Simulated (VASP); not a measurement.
**ZrH: single point with PBE**

Crystal: ZrH.

```
Zr H
1.0
     0.00000   -3.28782    0.00000
     1.64391   -1.64391   -2.50440
     4.93172   -1.64391    2.50440
Zr H
2 2
Direct
  0.57399 0.40166 0.46860
  0.01867 0.01192 0.01727
  0.06879 0.13942 0.61540
  0.58855 0.69699 0.14872
```

The cell comes from a database or a generator and needn't be the stable form of this composition.

The cell isn't the ideal one: all atoms moved at random, sigma 0.15 Å a component.

```json
{
  "Program": "VASP 6.6.1",
  "Task": "single point",
  "Functional": "PBE",
  "Potentials or basis": "VASP PAW PBE potentials, release 64 (Zr_sv, H)",
  "Cutoff": "520 eV",
  "k mesh": "9 × 9 × 5",
  "Occupations": "fermi-dirac, width 0.05 eV",
  "Spin": "no spin polarisation"
}
```

* Pressure: 3.0 GPa
* Largest force: 2.549 eV/Å
* Band gap on the k mesh: none (metal or under the smearing width)

Forces on the atoms (eV/Å):
```
Zr   1.853  1.749 -0.088
Zr  -1.153  0.576 -1.025
H    0.209 -1.871  1.246
H   -0.909 -0.454 -0.132
```

Stress tensor (GPa, compression positive):
```
 1.36 -1.29  3.50
-1.29  5.89 -6.34
 3.50 -6.34  1.90
```

Levels at points of the mesh, in eV from the Fermi level:
```csv
k point,band 10,band 11,band 12,band 13,band 14,band 15,band 16,band 17
"(0.00, 0.00, 0.00)",-5.60,-0.94,-0.08,0.33,0.64,1.04,1.14,1.98
```

It took 75 s on 1 thread of Intel(R) Xeon(R) 6975P-C (Granite Rapids), with other jobs on the host, peak memory 0.32 GiB.

Caveat: forces of over 1 eV/Å show positions far from the minimum, so gaps and moduli don't describe the material at rest.
